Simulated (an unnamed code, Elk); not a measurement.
**Response of TlCl to small distortions**

```yaml
crystal:
  lattice:
    - [3.83400, 0.00000, 0.00000]
    - [0.00000, 3.83400, 0.00000]
    - [0.00000, 0.00000, 3.83400]
  atoms:
    - { symbol: Tl, position: [0.00000, 0.00000, 0.00000] }
    - { symbol: Cl, position: [0.50000, 0.50000, 0.50000] }
```

Atoms are numbered in the order listed.

The cell is COD entry 9008794, as deposited and not checked against the literature; nothing was relaxed. It is an old determination, and later ones may differ.

Spin–orbit coupling is left out, though it moves levels of the heavy atoms by tenths of an eV or more.

Method: Elk 11.2.3 with local patches, DFT, PBE, all-electron APW+lo, Dirac cores, scalar-relativistic bands.

Settings: a Γ-centred 6×6×6 k mesh, Fermi–Dirac smearing of 0.0136 eV, R·Kmax = 8 on the mean sphere radius, lmax = 10, no spin polarisation; Elk's stock basis has no local orbital for empty d or f shells, so empty levels can lie too high; the unnamed code's LAPW agrees with Elk's plain run of this crystal within 0.15 eV in the gap (where the two part, Elk's levels and gaps are left out).

x, y and z are the Cartesian axes of the cell as listed; fractional coordinates follow a strain, and an engineering shear is twice the off-diagonal strain component.

Vzz stands for the principal value of largest size of the field-gradient tensor, whatever its axis.

Spin–orbit coupling is left out, which moves gradients at and beside heavy atoms by some per cent and at worst by a factor of two.

With this change (xy engineering shear strain of -1.5 %), what becomes of the field gradients and gap?

Vzz in 10²¹ V/m²: Tl1 0 → 0.95 (η = 0.93), Cl2 0 → -0.11 (η = 1.00); gap on the k mesh 2.09 → 2.09 eV.

With atom 2 (Cl) moved by (0.0000, 0.0000, 0.0700) Å: Vzz in 10²¹ V/m²: Tl1 0 → 0.06 (η = 0.00), Cl2 0 → -0.04 (η = 0.00); gap on the k mesh 2.09 → 2.09 eV.

Wall-clock with 2 atoms in the input: unnamed code, 7.1 s, on one thread (processor not recorded). The unnamed code was a development build.
